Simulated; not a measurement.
One atom moved along a line in Cu3Sn

Method: DFT r2SCAN, scalar-relativistic, plane waves, PAW. Cutoff 500 eV, Γ-centred 12×12×10 k-points, Gaussian smearing of 0.15 eV. No spin polarisation. Energies are free energies at this smearing, counted from the undisturbed cell; pressure is positive in compression.

The starting cell (relaxed at this level; it needn't be the usual structure):

```
Cu Sn
1.0
     5.48207    0.00000    0.00000
    -2.74104    4.74761    0.00000
     0.00000    0.00000    4.31358
Cu Sn
6 2
Direct
  0.15587 0.84413 0.75000
  0.31174 0.15587 0.25000
  0.84413 0.68826 0.25000
  0.15587 0.31174 0.75000
  0.68826 0.84413 0.75000
  0.84413 0.15587 0.25000
  0.33333 0.66667 0.25000
  0.66667 0.33333 0.75000
```

Atom 1 (Cu) is moved by x along the Cartesian unit vector (-0.500, 0.866, 0.000); the cell and all other atoms stay fixed. The cell is metallic on the mesh throughout.

```tsv
x (Å)	ΔE (meV/cell)	force along x on the moved atoms (eV/Å)	pressure (GPa)
-0.2000	78.6	0.78	0.1
-0.0667	8.6	0.27	-0.1
0.0000	0.0	-0.01	0.0
0.1333	?	-0.66	?
```

Q: Give the withheld values.

A: ΔE (meV/cell) at x (Å) = 0.1333: 43.2; pressure (GPa) at x (Å) = 0.1333: 0.5.

Time and hardware: 4 of the runs behind this (r2SCAN single point; inputs of 8 atoms) needed 93 s to 5.1 min of wall time each, on 2 threads of Arm Neoverse V2 or virtual AMD Turin (Zen 5). The hosts were shared with other jobs. The program was a development build.
